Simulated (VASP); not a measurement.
# GaSe in VASP: a series of runs

One slab, GaSe, is run at these levels: PBE; tasks: single point.

Everything below comes from runs of VASP 6.6.1. Logs are shortened: lines on timing, memory, paths and dates and some standing lists are left out, and cuts for length are marked.

### Step 1. Starting point

The cell holds a slab with vacuum, 4 atoms: a = 3.742 Å, b = 3.742 Å, c = 19.776 Å, α = 90.00°, β = 90.00°, γ = 120.00°.

### Step 2. Single point, PBE

The input, INCAR:

```
SYSTEM = GaSe
ALGO = Normal ; DIPOL = 0.5 0.5 0.500
EDIFF = 1E-7 ; ENCUT = 460
GGA = PE ; IDIPOL = 3
ISIF = 2 ; ISMEAR = 0
LASPH = .TRUE. ; LCHARG = .FALSE.
LDIPOL = .TRUE. ; LREAL = .FALSE.
LVACPOTAV = .TRUE. ; LVHAR = .TRUE.
LWAVE = .FALSE. ; NBANDS = 31
NELM = 120 ; PREC = Accurate
SIGMA = 0.05
```

The input, KPOINTS:

```
k-points
0
G
  7 7 1
  0 0 0
```

The input, POSCAR:

```
GaSe
1.0
    3.7420000000      0.0000000000      0.0000000000
   -1.8710000000      3.2406670600      0.0000000000
    0.0000000000      0.0000000000     19.7757000000
Se Ga
2 2
Direct
    0.3333333333      0.6666666667      0.3792533261
    0.3333333333      0.6666666667      0.6207466739
    0.6666666667      0.3333333333      0.4412366187
    0.6666666667      0.3333333333      0.5587633813
```

Potentials or basis: VASP PAW PBE potentials, release 64 (Se, Ga_d).

Started as:

```
$ cat potpaw_PBE.64/Se/POTCAR potpaw_PBE.64/Ga_d/POTCAR > POTCAR
$ mpirun -np 1 vasp_std > vasp.out
```

OUTCAR:

```text
SYSTEM = GaSe
   EDIFF = 1E-7
   ENCUT = 460
   GGA = PE
   ISIF = 2
   ISMEAR = 0
   LASPH = .TRUE.
   LREAL = .FALSE.
   NELM = 120
   PREC = Accurate

 Found      8 irreducible k-points:

 Following reciprocal coordinates:
            Coordinates               Weight
  0.000000  0.000000  0.000000      1.000000
  0.142857  0.000000  0.000000      6.000000
  0.285714  0.000000  0.000000      6.000000
  0.428571 -0.000000  0.000000      6.000000
  0.142857  0.142857  0.000000      6.000000
  0.285714  0.142857  0.000000     12.000000
   k-points           NKPTS =      8   k-points in BZ     NKDIM =      8   number of bands    NBANDS=     31
   number of dos      NEDOS =    301   number of ions     NIONS =      4
   total plane-waves  NPLWV = 109760
   dimension x,y,z NGX =    28 NGY =   28 NGZ =  140
   dimension x,y,z NGXF=    56 NGYF=   56 NGZF=  280
   ions per type =               2   2
   NGX,Y,Z   is equivalent  to a cutoff of  12.44, 12.44, 11.77 a.u.
   NGXF,Y,Z  is equivalent  to a cutoff of  24.88, 24.88, 23.54 a.u.
 SYSTEM =  GaSe
   PREC   = accura    normal or accurate (medium, high low for compatibility)
   ISTART =      0    job   : 0-new  1-cont  2-samecut
   ICHARG =      2    charge: 1-file 2-atom 10-const
   ISPIN  =      1    spin polarized calculation?
   LNONCOLLINEAR =      F non collinear calculations
   LSORBIT =      F    spin-orbit coupling
   LASPH  =      T    aspherical Exc in radial PAW
   ENCUT  =  460.0 eV  33.81 Ry    5.81 a.u.   6.54  6.54 34.58*2*pi/ulx,y,z
   NELM   =    120;   NELMIN=  2; NELMDL= -5     # of ELM steps
   EDIFF  = 0.1E-06   stopping-criterion for ELM
   LREAL  =      F    real-space projection
   EDIFFG = 0.1E-05   stopping-criterion for IOM
   NSW    =      0    number of steps for IOM
   IBRION =     -1    ionic relax: 0-MD 1-quasi-New 2-CG
   NFREE  =      0    steps in history (QN), initial steepest desc. (CG)
   ISIF   =      2    stress and relaxation
   ISYM   =      2    0-nonsym 1-usesym 2-fastsym
   POTIM  = 0.5000    time-step for ionic-motion
   TEBEG  =    0.0;   TEEND  =   0.0 temperature during run
   PSTRESS=    0.0 pullay stress
   NELECT =      38.0000    total number of electrons
   NUPDOWN=      -1.0000    fix difference up-down
   EMIN   =  10.00;   EMAX   =-10.00  energy-range for DOS
   EFERMI =   0.00;   METHOD = LEGACY
   ISMEAR =     0;   SIGMA  =   0.05  broadening in eV -4-tet -1-fermi 0-gaus
   EFERMI_NEDOS =   21; number of points for ismear=-14 and -15
   IALGO  =     38    algorithm
   IMIX   =      4    mixing-type and parameters
     AMIX     =   0.40;   BMIX     =  1.00
     AMIX_MAG =   1.60;   BMIX_MAG =  1.00
  volume/ion in A,a.u.               =      59.95       404.58
  Fermi-wavevector in a.u.,A,eV,Ry     =   0.885889  1.674088 10.677845  0.784799
  Thomas-Fermi vector in A             =   2.006982
   LORBIT       =      0    0 simple, 1 ext, 2 COOP (PROOUT), +10 PAW based schemes
   GGA     = PE    functional components
   LHFCALC =     F    Hartree Fock is set to
   AEXX    =    0.0000 exact exchange contribution
   IVDW    =     0    specifies the selected vdW correction
   LEPSILON=     F    determine dielectric tensor
   LRPA    =     F    only Hartree local field effects (RPA)
 non-spin polarized calculation
 Gauss-broadening in eV      SIGMA  =   0.05
  energy-cutoff  :      460.00
  volume of cell :      239.81
 maximum number of plane-waves:      5457
 NGX is ok and might be reduce to    28
   NGX = 13   NGY = 13   NGZ = 69

 number of electron      38.0000020 magnetization

 dipolmoment           0.000000      0.000000     -0.000000 electrons x Angstroem

 Free energy of the ion-electron system (eV)
  ---------------------------------------------------
  ext. energy  EPLUGINS =         0.00000000
  ---------------------------------------------------
  free energy    TOTEN  =       -15.06844376 eV

  energy without entropy =      -15.06844376  energy(sigma->0) =      -15.06844376

 E-fermi :  -2.2431     XC(G=0):  -4.2483

 val. band max:       -2.5373208980   @ k =   0.1429   0.0000   0.0000
 cond. band min:      -0.1483839765   @ k =   0.0000   0.0000   0.0000
 fundamental gap:      2.3889369214
 Fermi energy:        -2.2431449771

 k-point     1 :       0.0000    0.0000    0.0000
  band No.  band energies     occupation
      1     -16.8842      2.00000
      2     -16.7009      2.00000
      3     -16.7009      2.00000
      4     -16.6194      2.00000
      5     -16.6194      2.00000
      6     -16.5923      2.00000
      7     -16.5923      2.00000
      8     -16.4201      2.00000
      9     -16.4201      2.00000
     10     -16.3823      2.00000
     11     -15.6745      2.00000
     12     -15.4312      2.00000
     13      -8.7814      2.00000
     14      -5.7568      2.00000
     15      -2.7872      2.00000
     16      -2.7872      2.00000
     17      -2.6398      2.00000
     18      -2.6398      2.00000
     19      -2.6277      2.00000
     20      -0.1484      0.00000
     21       0.8330      0.00000
     22       2.3611      0.00000
     23       2.3611      0.00000
     24       2.9916      0.00000
     25       3.1005      0.00000
     26       4.0443      0.00000
     27       4.0443      0.00000
     28       4.1691      0.00000
     29       4.8853      0.00000
     30       5.8407      0.00000
     31       6.3316      0.00000

 k-point     2 :       0.1429    0.0000    0.0000
  band No.  band energies     occupation
      1     -16.8812      2.00000
      2     -16.7465      2.00000
      3     -16.7014      2.00000
      4     -16.6348      2.00000
      5     -16.6264      2.00000
      6     -16.6112      2.00000
      7     -16.5841      2.00000
      8     -16.4542      2.00000
      9     -16.4216      2.00000
     10     -16.3393      2.00000
     11     -15.4454      2.00000
     12     -15.2202      2.00000
     13      -8.6707      2.00000
     14      -5.8014      2.00000
     15      -4.0965      2.00000
     16      -3.8442      2.00000
     17      -3.1171      2.00000
     18      -2.9239      2.00000
     19      -2.5373      2.00000
     20       0.7902      0.00000
     21       1.1714      0.00000
     22       2.2679      0.00000
     23       2.6482      0.00000
     24       3.1169      0.00000
     25       3.3056      0.00000
     26       3.7691      0.00000
     27       4.4298      0.00000
     28       4.6052      0.00000
     29       5.2031      0.00000
     30       5.7798      0.00000
     31       6.1028      0.00000

 k-point     3 :       0.2857    0.0000    0.0000
  band No.  band energies     occupation
      1     -16.8766      2.00000
      2     -16.8202      2.00000
      3     -16.7071      2.00000
      4     -16.7035      2.00000
      5     -16.6373      2.00000
      6     -16.5916      2.00000
      7     -16.5654      2.00000
      8     -16.4730      2.00000
      9     -16.4252      2.00000
     10     -16.3026      2.00000
     11     -14.8885      2.00000
     12     -14.7045      2.00000
     13      -8.6116      2.00000
     14      -6.7108      2.00000
     15      -5.5326      2.00000
     16      -4.4437      2.00000
     17      -3.7116      2.00000
     18      -3.4528      2.00000
     19      -2.8435      2.00000
     20       0.1891      0.00000
     21       0.7270      0.00000
     22       2.6809      0.00000
     23       2.8732      0.00000
     24       2.9281      0.00000
     25       4.0454      0.00000
     26       4.0692      0.00000
     27       5.1083      0.00000
     28       5.5119      0.00000
     29       5.9816      0.00000
     30       6.2525      0.00000
     31       6.8930      0.00000

 k-point     4 :       0.4286   -0.0000    0.0000
  band No.  band energies     occupation
      1     -16.8832      2.00000
      2     -16.8542      2.00000
      3     -16.7504      2.00000
      4     -16.7058      2.00000
      5     -16.6452      2.00000
      6     -16.5751      2.00000
      7     -16.5500      2.00000
      8     -16.4803      2.00000
      9     -16.4282      2.00000
     10     -16.2835      2.00000
     11     -14.3381      2.00000
     12     -14.2064      2.00000
     13      -9.0508      2.00000
     14      -7.8426      2.00000
     15      -5.6617      2.00000
     16      -4.1363      2.00000
     17      -4.0998      2.00000
     18      -3.8058      2.00000
     19      -3.6622      2.00000
     20      -0.0462      0.00000
     21       0.1100      0.00000
     22       2.1507      0.00000
     23       2.2689      0.00000
     24       2.8109      0.00000
     25       4.7408      0.00000
     26       5.3284      0.00000
     27       5.7562      0.00000
     28       5.8907      0.00000
     29       6.5480      0.00000
     30       6.9629      0.00000
     31       7.2944      0.00000

 k-point     5 :       0.1429    0.1429    0.0000
  band No.  band energies     occupation
      1     -16.8772      2.00000
      2     -16.8013      2.00000
      3     -16.7046      2.00000
      4     -16.6884      2.00000
      5     -16.6319      2.00000
      6     -16.6000      2.00000
      7     -16.5724      2.00000
      8     -16.4680      2.00000
      9     -16.4251      2.00000
     10     -16.3107      2.00000
     11     -15.0537      2.00000
     12     -14.8568      2.00000
     13      -8.5714      2.00000
     14      -6.2971      2.00000
     15      -5.0985      2.00000
     16      -4.3774      2.00000
     17      -3.9600      2.00000
     18      -3.6271      2.00000
     19      -2.6408      2.00000
     20       1.0455      0.00000
     21       1.3385      0.00000
     22       2.0190      0.00000
     23       3.1756      0.00000
     24       3.1976      0.00000
     25       3.8761      0.00000
     26       4.0425      0.00000
     27       4.3589      0.00000
     28       4.8829      0.00000
     29       5.5981      0.00000
     30       6.0358      0.00000
     31       6.2192      0.00000

 k-point     6 :       0.2857    0.1429    0.0000
  band No.  band energies     occupation
      1     -16.8761      2.00000
      2     -16.8480      2.00000
      3     -16.7386      2.00000
      4     -16.7101      2.00000
      5     -16.6372      2.00000
      6     -16.5859      2.00000
      7     -16.5586      2.00000
      8     -16.4732      2.00000
      9     -16.4307      2.00000
     10     -16.2881      2.00000
     11     -14.4813      2.00000
     12     -14.3334      2.00000
     13      -8.7943      2.00000
     14      -7.3787      2.00000
     15      -5.5879      2.00000
     16      -4.7578      2.00000
     17      -4.4829      2.00000
     18      -4.1002      2.00000
     19      -3.2081      2.00000
     20       0.5496      0.00000
     21       0.9894      0.00000
     22       2.0106      0.00000
     23       3.0476      0.00000
     24       3.1235      0.00000
     25       4.4937      0.00000
     26       4.8955      0.00000
     27       5.2088      0.00000
     28       5.7654      0.00000
     29       6.2974      0.00000
     30       6.3196      0.00000
     31       6.9816      0.00000

 [... further k-points ...]
[... 5 lines left out ...]
  --------------------------------------------------------------------------------------
  -------------------------------------------------------------------------------------
  Total        1.0916143      1.0916143      2.3478168      0.0000000     -0.0000000      0.0000000
  in kB        7.2930589      7.2930589     15.6857297      0.0000000     -0.0000000      0.0000000
  external PRESSURE =      10.0906158 kB  Pullay stress =       0.0000000 kB

 VOLUME and BASIS-vectors are now :
 -----------------------------------------------------------------------------
  energy-cutoff  :      460.00
  volume of cell :      239.81
      direct lattice vectors                 reciprocal lattice vectors
     3.742000000  0.000000000  0.000000000     0.267236772  0.154289222  0.000000000
    -1.871000000  3.240667060  0.000000000     0.000000000  0.308578444  0.000000000
     0.000000000  0.000000000 19.775700000     0.000000000  0.000000000  0.050567110

 POSITION                                       TOTAL-FORCE (eV/Angst)
 -----------------------------------------------------------------------------------
     -0.00000      2.16044      7.50000        -0.000000     -0.000000      0.112867
     -0.00000      2.16044     12.27570        -0.000000     -0.000000     -0.112867
      1.87100      1.08022      8.72576         0.000000      0.000000     -1.260370
      1.87100      1.08022     11.04994        -0.000000      0.000000      1.260370
 -----------------------------------------------------------------------------------
    total drift:                               -0.000003      0.000002      0.000000

  FREE ENERGIE OF THE ION-ELECTRON SYSTEM (eV)
  ---------------------------------------------------
  free  energy   TOTEN  =       -15.0684437582 eV

  energy  without entropy=      -15.0684437582  energy(sigma->0) =      -15.06844376

 vacuum level on the upper side and lower side of the slab         3.430         3.430
```

It took 73 s on 1 thread of Intel Xeon 6975P-C (Granite Rapids), shared host; peak memory 0.34 GiB.

These settings aren't checked as converged: the numbers below hold their error.

What came out:

```
Free energy                            : -15.0684 eV
Largest force                          : 1.260 eV/Å
Band gap on the k mesh                 : 2.39 eV, indirect (least direct gap 2.48 eV)
Ionisation potential of the upper face : 5.97 eV
```

### Step 3. Single point, PBE

This run uses another cell than the first one, of 69.05 Å³/atom, 1.152 times its volume.

INCAR is that of step 2.

KPOINTS is that of step 2.

The input, POSCAR:

```
GaSe
1.0
    3.7420000000      0.0000000000      0.0000000000
   -1.8710000000      3.2406670600      0.0000000000
    0.0000000000      0.0000000000     22.7757000000
Se Ga
2 2
Direct
    0.3333333333      0.6666666667      0.3951579973
    0.3333333333      0.6666666667      0.6048420027
    0.6666666667      0.3333333333      0.4489768920
    0.6666666667      0.3333333333      0.5510231080
```

Potentials or basis: VASP PAW PBE potentials, release 64 (Se, Ga_d).

Started as:

```
$ cat potpaw_PBE.64/Se/POTCAR potpaw_PBE.64/Ga_d/POTCAR > POTCAR
$ mpirun -np 1 vasp_std > vasp.out
```

It took 92 s on 1 thread of Intel Xeon 6975P-C (Granite Rapids), shared host; peak memory 0.35 GiB.

The run converged, but some of its settings lie outside the range that counts as converged, so its numbers aren't taken as properties of the slab.

What came out:

- Free energy: -15.0685 eV
- Largest force: 1.260 eV/Å
- Band gap on the k mesh: 2.39 eV, indirect (least direct gap 2.48 eV)
- Ionisation potential of the upper face: 5.97 eV
